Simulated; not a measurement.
K3SO4F, one structure, two calculations

Cell: a Materials Project structure (computed, not necessarily an observed phase), taken as it stands.

Space group I4/mcm (No. 140); a = 7.3900, c = 11.0643 Å.

| site | Wyckoff | site symmetry | x | y | z |
| --- | --- | --- | --- | --- | --- |
| K1 | 8h | m.2m | 0.6930 | 0.1930 | 0.0000 |
| K2 | 4a | 422 | 0.0000 | 0.0000 | 0.7500 |
| S | 4b | -42m | 0.0000 | 0.5000 | 0.2500 |
| O | 16l | ..m | 0.6163 | 0.8837 | 0.1712 |
| F | 4c | 4/m.. | 0.0000 | 0.0000 | 0.5000 |

One atom of each set is listed; the run and its k-mesh use a cell of 18 atoms with edges of 7.61, 7.61, 7.61 Å.

First run. Level of theory: DFT, PBE, plane waves and PAW, scalar-relativistic, 420 eV cutoff, Γ-centred 5×5×5 k-points, Fermi–Dirac smearing 0.02 eV.

```tsv
site	V_zz (10²¹ V/m²)	η
K1	-1.84	0.41
K2	-1.32	0.00
S	-0.22	0.00
O	13.19	0.06
F	0.35	0.00
```

Second run. The same atoms and settings, except that the functional is r2SCAN and the cutoff is 500 eV.

Question: What does the second run give?

Answer: 

```csv
site,V_zz,η,change of V_zz
K1,-1.94,0.45,-0.10
K2,-1.42,0.00,-0.10
S,-0.23,0.00,-0.01
O,13.64,0.06,+0.45
F,0.39,0.00,+0.04
```

The largest change of V_zz is on O, from 13.19 to 13.64. In per cent, |V_zz| changes by +6 to +7 on K, +3 on O (all sites that start above 0.5).

For the second run: The largest force is 0.5 eV/Å, so the atoms aren't at the calculated equilibrium and relaxing them would move these values.

Time and hardware: of two timed runs behind this (inputs of 18 atoms), the shorter took 14 s of wall time and the longer 27 s, on one thread of AMD EPYC 9R45 (Zen 5). Launch command: `dft run input.yaml --threads 1 --pin off --max-ram 2560MiB --backend cpu --events-out ev --progress --plain --runs-dir out`. The hosts were shared with other jobs. The program was a development build.
